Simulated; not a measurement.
**TaRu: relaxation of cell and atoms with revPBE+D3(BJ)**

The system is TaRu.

```xyz
2
Lattice="3.1870 0.0000 0.0000 0.0000 3.1870 0.0000 0.0000 0.0000 3.1870" Properties=species:S:1:pos:R:3 pbc="T T T"
Ta    1.5935    1.5935    1.5935
Ru    0.0000    0.0000    0.0000
```

- Program: an electronic-structure code
- Task: relaxation of cell and atoms
- Functional: revPBE
- Dispersion: D3(BJ)
- Potentials or basis: built-in PAW
- Cutoff: 420 eV (not typed: the program's choice for these potentials)
- k mesh: 8 × 8 × 8
- Occupations: fermi-dirac, width 0.05 eV
- Spin: no spin polarisation

- Relaxed volume: 15.41 Å³/atom
- Relaxed cell: a = 3.135 Å, b = 3.135 Å, c = 3.135 Å, α = 90.00°, β = 90.00°, γ = 90.00°
- Space group after relaxing (to 0.05 Å): Pm-3m (No. 221)
- Energy gained by relaxing: 30.2 meV/atom
- Ionic steps: 5
- Pressure after relaxing: 0.0 GPa
- Band gap on the k mesh: none (metal or under the smearing width)

The path:
| step | energy change (eV) | largest force (eV/Å) | volume (Å³) |
| --- | --- | --- | --- |
| 1 | 0.0000 | 0.0000 | 32.37 |
| 2 | -0.0596 | 0.0000 | 31.06 |
| 3 | -0.0613 | 0.0000 | 30.80 |
| 4 | -0.0613 | 0.0000 | 30.82 |
| 5 | -0.0605 | 0.0000 | 30.82 |

Final structure:
```
Ta Ru
1.0
     3.13539    0.00000    0.00000
     0.00000    3.13539    0.00000
     0.00000    0.00000    3.13539
Ta Ru
1 1
Direct
  0.50000 0.50000 0.50000
  0.00000 0.00000 0.00000
```

Levels at points of the mesh, in eV from the Fermi level:
| k point | band 13 | band 14 | band 15 | band 16 | band 17 | band 18 |
| --- | --- | --- | --- | --- | --- | --- |
| (0.00, 0.00, 0.00) | -2.51 | -2.51 | 1.02 | 1.02 | 4.24 | 4.24 |
| (0.00, 0.00, -0.50) | -2.50 | -2.50 | -1.49 | -0.06 | -0.06 | 0.89 |
| (0.00, -0.50, -0.50) | -0.38 | 0.11 | 0.58 | 0.58 | 1.67 | 4.27 |
| (-0.50, -0.50, -0.50) | -3.10 | -3.10 | -0.29 | -0.29 | 4.47 | 4.47 |

It took 5.1 s on 2 threads of Arm Neoverse V1, on a shared host, peak memory 0.32 GiB.

Caveat: the plane-wave basis is chosen anew once the cell has moved, so the energies of steps on either side of that aren't comparable; pairwise dispersion overbinds metals, which lowers pressure and volume; the PAW data sets come from PBE, with cores solved anew for the run's functional, which leaves a small shift of forces and pressure. Spin-orbit coupling is left out, which matters for the levels of Ta.
